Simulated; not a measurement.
## Energy landscape near a Cd$_{2}$TeSe structure

Method: DFT PBEsol, scalar-relativistic, plane waves, PAW.

Settings: cutoff 420 eV, Γ-centred mesh 9×9×6 on the computed 4-atom cell, Gaussian smearing of 0.05 eV; no spin polarisation.

Reference cell:

```
CELL_PARAMETERS angstrom
4.49127 0.00000 0.00000
-2.24564 3.88955 0.00000
0.00000 0.00000 7.34133
ATOMIC_POSITIONS crystal
Cd 0.66667 0.33333 0.48370
Cd 0.00000 0.00000 0.01511
Te 0.00000 0.00000 0.62789
Se 0.66667 0.33333 0.12131
```

Each variant moves atoms of this cell by the vectors given, if any (Å), and then applies a symmetric strain (tensor components, Cartesian axes). The reference cell isn't relaxed at this level. Energies are per atom at zero smearing, counted from the lowest variant. Pressure is positive in compression.

1. strain (xx yy zz yz xz xy, %) 3.86 3.86 6.86 0.00 0.00 0.00; moves: Cd1 (0.000, 0.000, 0.004); Cd2 (0.000, 0.000, 0.047); Te3 (0.000, 0.000, -0.021); Se4 (0.000, 0.000, -0.030)
2. strain (xx yy zz yz xz xy, %) 0.38 0.38 3.38 0.00 0.00 0.00; moves: Cd1 (0.000, 0.000, -0.045); Cd2 (0.000, 0.000, 0.022); Te3 (0.000, 0.000, -0.008); Se4 (0.000, 0.000, 0.032)
3. strain (xx yy zz yz xz xy, %) -1.88 -1.88 -4.88 0.00 0.00 0.00; moves: Cd1 (0.000, 0.000, -0.052); Cd2 (0.000, 0.000, 0.020); Te3 (0.000, 0.000, 0.016); Se4 (0.000, 0.000, 0.016)

```json
{"result": "A", "ΔE (meV/atom)": "93.6", "P (GPa)": "-5.17", "largest force (eV/Å)": "0.28", "gap on mesh (eV)": "0"}
{"result": "B", "ΔE (meV/atom)": "0.0", "P (GPa)": "-2.74", "largest force (eV/Å)": "0.22", "gap on mesh (eV)": "0"}
{"result": "C", "ΔE (meV/atom)": "5.6", "P (GPa)": "3.27", "largest force (eV/Å)": "0.96", "gap on mesh (eV)": "0.23"}
```

Problem. Which variant gave which result?

Solution. A is 1, B is 2, C is 3. The pressure falls as the cell grows: from the smallest volume to the largest the variants are 3, 2, 1.

Spin-orbit coupling is left out, which matters for the bands of heavy elements. An odd mesh misses points on the zone edge, so a gap read on it can be too wide.

Run times: 3 timed runs behind this (PBEsol single point; inputs of 4 atoms) took 44 to 59 s of wall time each, on one thread (processor not recorded). Launch command: `dft run input.yaml --threads 1 --pin off --max-ram 1331MiB --backend cpu --events-out ev --progress --plain --runs-dir out`. The program was a development build.
